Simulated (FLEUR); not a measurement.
**CeH2 under changes of volume**

One of the cells (14.556 Å³/atom); the others are scaled copies at fixed shape and fractional positions:

```
CELL_PARAMETERS angstrom
0.00000 2.79500 2.79500
2.79500 0.00000 2.79500
2.79500 2.79500 0.00000
ATOMIC_POSITIONS crystal
Ce 0.00000 0.00000 0.00000
H 0.75000 0.75000 0.75000
H 0.25000 0.25000 0.25000
```

| Item | Value |
| --- | --- |
| Program | FLEUR MaX-R8.1 (later development tree) |
| Functional | PBE |
| Potentials or basis | all-electron |
| Basis | FLAPW |
| Kmax | 4.1 1/bohr |
| k mesh | 8 × 8 × 8 |
| Occupations | fermi-dirac, width 0.05 eV |
| Spin | collinear spin, ferromagnetic start |
| Starting moments | [1.0, 0.0, 0.0] μB |

```tsv
volume (Å³/atom)	energy over the lowest point (meV/atom)	moment (μB per cell)
13.683	0.00	0.83
13.974	1.95	0.87
14.265	5.90	0.92
14.556	11.62	0.98
14.848	18.80	1.03
15.139	27.37	1.07
15.430	?	?
```

Question: What does the run at 15.430 Å³/atom give?

Answer: Energy over the lowest point 37.22 meV/atom; moment 1.11 μB per cell.

Worked out: A Birch-Murnaghan fit of order 3 (a polynomial in V^(-2/3)) to the other rows has its minimum at 13.57 Å³/atom, just outside them, with B0 = V·E''(V) = 61 GPa and B' = 5.2. It gives 37.05 meV/atom at 15.430 Å³/atom, against the run's 37.22. A straight line through the other rows of the moment, of slope 0.171 μB per Å³/atom, extrapolates to 1.12 μB, against the run's 1.11.

Energies are extrapolated to zero smearing.

Caveats: the magnetic or orbital state may not be the lowest; without U or exact exchange the f levels are misplaced, which can close gaps and shift moments and volumes.

Cost: 7 timed runs behind this (PBE equation of state; inputs of 3 atoms) took 73 to 87 s of wall time each (median 75 s), on one thread of Arm Neoverse V2. Launch command: `inpgen -f crystal.txt -profile fastHighL; fleur_MPI`. The hosts were shared with other jobs, which can slow a run.
